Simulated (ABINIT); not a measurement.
Runs of ABINIT 10.8.3 (patched build) on BaO. Symmetry: Fm-3m, No. 225, cubic system. Conventional cell: a = 5.500 Å, b = 5.500 Å, c = 5.500 Å, α = 90.00°, β = 90.00°, γ = 90.00°. Ba (site symmetry m-3m) has 6 O at 2.75 Å as nearest neighbours. O (site symmetry m-3m) is surrounded by 6 Ba at 2.75 Å. 

| level | gap on the mesh (eV) | pressure (GPa) |
| --- | --- | --- |
| RPBE | (c) | (a) |
| PW91 | 1.93 | 3.8 |
| AM05 | 1.90 | (b) |
| LDA | 1.78 | -1.6 |
| WC | 1.82 | 0.7 |

Alike in all rows: task single point; potentials or basis JTH PAW PBE v2.0; no spin polarisation; cell as given; k mesh 8 × 8 × 8; cutoff (eV) 762; smearing fermi-dirac 0.05 eV.

Question: Fill in the values left out.

Answer: (a) 6.8; (b) 1.7; (c) 2.04.

Caveats: this set's barium file shifts pressures by 1.5 GPa and gaps by 0.1 eV against other sets; the PAW data sets were made with another functional, which shifts forces and pressure a little; spin-orbit coupling is left out, which moves the levels of the heavy elements.

A k mesh can miss the band edges, and the runs leave out spin-orbit coupling on Ba.

Wall times with 2 atoms in the input: LDA single point, 19 s; WC single point, 29 s; PW91 single point, 33 s; AM05 single point, 36 s; RPBE single point, 39 s. They ran on one thread of Intel Xeon Platinum 8488C (Sapphire Rapids). Launch command: `abinit run.abi > log 2>&1`. This isn't a like-for-like benchmark. The hosts were shared with other jobs.
